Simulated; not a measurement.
Structure optimisation: osmium, hcp

Level of theory: DFT, LDA (PW92), plane waves (420 eV) with PAW, scalar-relativistic. (PAW data from PBE, frozen cores regenerated.)

k-point mesh 13×13×7, Fermi-Dirac smearing 0.1 eV, no spin polarisation. Cell and atoms relax.

Starting structure:

```cif
data_structure
_symmetry_space_group_name_H-M 'P 1'
_symmetry_Int_Tables_number 1
_cell_length_a 2.7352
_cell_length_b 2.7352
_cell_length_c 4.3190
_cell_angle_alpha 90.000
_cell_angle_beta 90.000
_cell_angle_gamma 120.000
_cell_volume 27.98
loop_
_atom_site_label
_atom_site_type_symbol
_atom_site_fract_x
_atom_site_fract_y
_atom_site_fract_z
_atom_site_occupancy
Os1 Os 0.33333 0.66667 0.25000 1
Os2 Os 0.66667 0.33333 0.75000 1
```

Problem. The pressure at the start is -9.0 GPa. By how much does the volume change?

Solution. From 13.99 to 13.70 Å³ per atom, -2.1 %. The final cell has a = 2.718 Å, c = 4.284 Å (c/a = 1.577).

Problem. How much energy does the relaxation gain?

Solution. 8.4 meV per atom.

Timing: a run of the calculation behind this (2 atoms in its input) took 1.5 s (wall time) on 4 threads (processor not recorded). The program was a development build.
